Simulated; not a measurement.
Input of a run:

The input input.yaml:

```yaml
crystal:
  lattice:
    - [2.4377, -1.40705, 0.0]
    - [2.4377, 1.40705, 0.0]
    - [-1.6073222799, 0.0, 4.5253057372]
  atoms:
    - { symbol: Ni, position: [0.0, 0.0, 0.0] }
    - { symbol: O, position: [0.262, 0.262, 0.769] }
    - { symbol: O, position: [0.738, 0.738, 0.231] }
hamiltonian:
  xc: pbesol
  pseudopotentials: { kind: paw }
kpoints:
  mp_grid: { grid: [11, 11, 6] }
scf:
  occupations: { method: fermi_dirac, width: 0.05 }
output:
  forces: true
  stress: true
  eigenvalues: true
  write_density: true
  write_potential: true
  elf: true
  volumetric_format: npy
```

Potentials or basis: built-in PAW.

Launch:

```bash
$ dft run input.yaml --threads 2 --pin off --max-ram 5632MiB --backend cpu --events-out ev --progress --plain --runs-dir out
```

Task: Predict the band gap on the k mesh.

Result: 0.67 eV, indirect (least direct gap 0.82 eV).

Task: What does it give for the largest force?

Result: 2.117 eV/Å.

Task: Predict the pressure.

Result: -17.4 GPa.

Stress tensor (GPa, compression positive):
```
-16.13   0.00   2.15
  0.00 -15.07   0.00
  2.15   0.00 -20.90
```

Caveat: odd divisions of the mesh miss points on the zone boundary, where band edges often lie, so the gap on the mesh can be too wide; the pressure holds a Pulay correction of +0.9 GPa for the finite cutoff; the PAW data sets come from PBE, with cores solved anew for the run's functional, which leaves a small shift of forces and pressure; forces of over 1 eV/Å show positions far from the minimum, so gaps and moduli don't describe the material at rest. Spin polarisation is off, so any magnetic state and its effect on volume and gap are missing.

Run time: the PBEsol single point behind this (3 atoms in its input) took 9.2 s on 2 threads of AMD EPYC (Zen 3), with a peak memory of 0.41 GiB. The host was shared, and the program was a development build.
